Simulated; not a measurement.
The cell of ZrBr₃ is invented: random cell by space group and Wyckoff sites (P4mm, No. 99). The dimensions are guesses.

```
CELL_PARAMETERS angstrom
3.97976 0.00000 0.00000
0.00000 3.97976 0.00000
0.00000 0.00000 9.21655
ATOMIC_POSITIONS crystal
Zr 0.50000 0.50000 0.21623
Br 0.50000 0.00000 0.70739
Br 0.00000 0.50000 0.70739
Br 0.50000 0.50000 0.44414
```

The calculation used DFT PBE, scalar-relativistic, plane waves, PAW. Cutoff 420 eV, Gaussian smearing, Γ-centred meshes. Cell and atoms relax first on a coarse mesh and then on a finer one. In between, the cell is made exact in the group found at 0.06 Å. In metals the finer mesh still leaves noise of several meV/atom or more. The steps can't lower the symmetry of their start. Collinear spin is switched on along the way, since trial moments persisted in a coarse test.

A guess keeps its type if space group and coordination stay and the shape of the cell changes little (axis ratios within about 15 %, angles within 6°); the volume may change.

Q: Does it keep its structure type, or change into something else?

A: It doesn't keep its type. The symmetry goes from P4mm (No. 99) to Pm-3m (No. 221). The end has the ReO3 type. The volume per atom grows by 3.8 %, from 36.5 to 37.9 Å³. The shortest distance goes from 2.10 Å (Zr–Br) to 2.67 Å (Zr–Br). Counting neighbours within 15 % of an atom's shortest distance, the start has Br 1/6, Zr 1 and the end Br 2, Zr 6. In detail, at the end Zr has 6 Br at 2.67 Å; around Br lie 2 Zr at 2.67 Å.

```xyz
4
Lattice="5.3316 0.0000 0.0000 0.0000 5.3316 0.0000 0.0000 0.0000 5.3316" Properties=species:S:1:pos:R:3 pbc="T T T"
Zr    2.6658    2.6658    2.6658
Br    2.6658    0.0000    2.6658
Br    0.0000    2.6658    2.6658
Br    2.6658    2.6658    0.0000
```

Energies over the elements count from the elements' standard structures at the same level, with no fitted energy shifts. The references include crystalline Br.

Q: At what energy does it end?

A: −1.20 eV/atom.

The last run used collinear spin, a 10×10×10 mesh for its 4-atom cell and Gaussian smearing of 0.10 eV. The reference form of Br is held partly by dispersion forces, which this level lacks. The magnetic state reached may not be the lowest. Symmetry constrained the relaxation, so the result can be a saddle point. Another cell of ZrBr3 relaxed alike but without spin, in P6_3/mcm (a Materials Project cell), lies 221 meV/atom lower, so this cell isn't the stable form at this level.

In counts of neighbours, a slash parts the counts of unlike sites.

Wall times, where recorded: PBE single point (2 runs, 4 atoms), 7.7 to 16 s each; PBE cell relaxation (4 runs, 4 to 8 atoms), 9.9 s to 4.2 min each. They ran on one thread of Intel Xeon at 2.5 GHz (Skylake/Cascade Lake). Launch command: `dft run input.yaml --threads 1 --pin off --max-ram 2560MiB --backend cpu --events-out ev --progress --plain --runs-dir out`. The times give a sense of scale, and aren't a controlled comparison. The hosts were shared with other jobs. The program was a development build.
